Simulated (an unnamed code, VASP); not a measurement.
One calculation of Al3Cu, two programs

```
CELL_PARAMETERS angstrom
2.75565 0.00686 0.01214
0.00686 2.82830 0.00470
0.03283 0.01272 7.58822
ATOMIC_POSITIONS crystal
Al 0.97711 0.97777 0.49685
Al 0.48303 0.48989 0.23826
Al 0.47609 0.53850 0.76707
Cu 0.00950 0.01290 0.00658
```

Change from the starting cell: kmesh displaced: [2, 2, 1] Gamma-centred.

Alike in both runs: task single point; functional PBEsol; k mesh 2 × 2 × 1; occupations gaussian, width 0.1 eV; no spin polarisation.

|  | VASP | unnamed code |
| --- | --- | --- |
| version | VASP 6.6.1 | unnamed code |
| potentials or method | VASP PAW PBE potentials, release 64 (Al, Cu) | scalar-relativistic, plane waves, PAW |
| plane-wave cutoff (eV) | 520 | 420 |
| valence electrons in the cell | 20 | 28 |

VASP gave:

* gap on the k mesh at the Fermi level (eV): none
* pressure (GPa): 2.2
* largest component of the traceless stress (GPa): 20.46
* rms of the force components (eV/Å): 0.127

Q: Estimate the unnamed code's values.

A: gap on the k mesh at the Fermi level (eV): none; pressure (GPa): 2.1; largest component of the traceless stress (GPa): 20.48; rms of the force components (eV/Å): 0.127.

Atom by atom the forces differ by 0.009 eV/Å (rms over components). A gap of «none» marks a metal or a gap that the smearing closes. The two sets of potentials don't hold the same shells in valence.

Caveats: the k mesh is coarse (spacing up to 1.14 Å⁻¹), so the values aren't converged; the PAW data sets were made with another functional, which shifts forces and pressure a little (VASP).

Cost of the runs:

|  | VASP | unnamed code |
| --- | --- | --- |
| wall time | not given | 1.5 s |
| run on | 1 core | 1 thread |
| processor | Intel Xeon 6975P-C (Granite Rapids) | Intel Xeon Platinum 8259CL (Skylake/Cascade Lake) |
| launch command | `mpirun -np 1 vasp_std > vasp.out` | `dft run input.yaml --threads 1 --pin off --max-ram 2560MiB --backend cpu --events-out ev --progress --plain --runs-dir out` |

Each run was timed once on a shared host, so it is rough. A time includes anything else that the run computed. The unnamed code was a development build.
